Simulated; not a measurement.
Input of a run:

Contents of input.yaml:

```yaml
crystal:
  lattice:
    - [3.5098476785, 0.0, 0.0]
    - [-1.7549238393, 3.039617253, 0.0]
    - [0.0, 0.0, 6.59959885]
  atoms:
    - { symbol: Ta, position: [0.0, 0.0, 0.0] }
    - { symbol: Se, position: [0.3333333333, 0.6666666667, 0.24660727] }
    - { symbol: Se, position: [0.6666666667, 0.3333333333, 0.75339273] }
hamiltonian:
  xc: pbe
  pseudopotentials: { kind: paw }
kpoints:
  mp_grid: { grid: [9, 9, 4] }
scf:
  occupations: { method: gaussian, width: 0.025 }
output:
  forces: true
  stress: true
  eigenvalues: true
  write_density: true
  write_potential: true
  elf: true
  volumetric_format: npy
```

Potentials or basis: built-in PAW.

The run is started by

```console
$ dft run input.yaml --threads 2 --pin off --max-ram 5632MiB --backend cpu --events-out ev --progress --plain --runs-dir out
```

Question: What does it give for the largest force?

Answer: 0.311 eV/Å.

Question: What does it give for the band gap on the k mesh?

Answer: None (metal or under the smearing width).

Question: Estimate the pressure.

Answer: 1.2 GPa.

Forces in eV/Å, atoms in the order of the input:
```
Ta   0.000  0.000  0.000
Se   0.000  0.000  0.311
Se   0.000  0.000 -0.311
```

Caveat: this functional lacks dispersion, which binds the layers, so the pressure and a relaxed spacing across them are unreliable. The run has no spin-orbit coupling, so splittings on Ta are missing.

Cost: a run of the PBE single point behind this (3 atoms in its input) took 3.9 s of wall time on 2 threads of Intel Xeon at 2.7 GHz, with a peak memory of 0.41 GiB. The host was shared, so the time is rough. The program was a development build.
